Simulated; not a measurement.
**VIr: frozen-core PAW against all-electron methods**

```
CELL_PARAMETERS angstrom
2.87492 -3.36405 0.00000
2.87492 3.36405 0.00000
0.00000 0.00000 2.81919
ATOMIC_POSITIONS crystal
V 0.29704 0.29704 0.00000
V 0.70296 0.70296 0.00000
Ir 0.21654 0.78346 0.50000
Ir 0.78346 0.21654 0.50000
```

Atoms are numbered in the order listed.

The cell is the one relaxed in the Materials Project (mp-569250), not relaxed further here; entries there can be hypothetical.

Spin–orbit coupling is left out, though it moves levels of the heavy atoms by tenths of an eV or more.

Methods: DFT, PBE, PAW with the program's default frozen-core files, scalar-relativistic; DFT, PBE, all-electron LAPW, scalar-relativistic.

For PAW: a Γ-centred 8×8×13 k mesh, Fermi–Dirac smearing of 0.05 eV, cutoff 420 eV, no spin polarisation. LAPW targets a basis error of 1 meV/atom. The runs share mesh, smearing and spin set-up. Plane-wave (PAW) pressures include the program's estimate of the Pulay term.

Stress and pressure are positive in compression.

Levels count from the Fermi level.

PAW results:

| quantity | PAW |
| --- | --- |
| pressure (GPa) | 3.91 |
| stress xx (GPa) | 5.96 |
| stress yy (GPa) | 4.03 |
| stress zz (GPa) | 1.74 |
| force on V1, x (eV/Å) | -0.172 |
| force on Ir3, y (eV/Å) | 0.037 |
| highest filled level at C0 (eV) | -0.581 |
| lowest empty level at C0 (eV) | 0.230 |
| highest filled level at Γ (eV) | -0.443 |
| lowest empty level at Γ (eV) | 0.217 |
| highest filled level at T (eV) | -0.297 |
| lowest empty level at T (eV) | 0.215 |

Q: What does all-electron LAPW give for the same quantities?

A: 
| quantity | LAPW |
| --- | --- |
| pressure (GPa) | 3.85 |
| stress xx (GPa) | 5.86 |
| stress yy (GPa) | 3.97 |
| stress zz (GPa) | 1.73 |
| force on V1, x (eV/Å) | -0.171 |
| force on Ir3, y (eV/Å) | 0.038 |
| highest filled level at C0 (eV) | -0.582 |
| lowest empty level at C0 (eV) | 0.230 |
| highest filled level at Γ (eV) | -0.443 |
| lowest empty level at Γ (eV) | 0.220 |
| highest filled level at T (eV) | -0.297 |
| lowest empty level at T (eV) | 0.214 |

Timing: of two timed runs behind this (inputs of 4 atoms), the shorter took 62 s of wall time and the longer 5.4 min, on one thread (processor not recorded). The program was a development build.
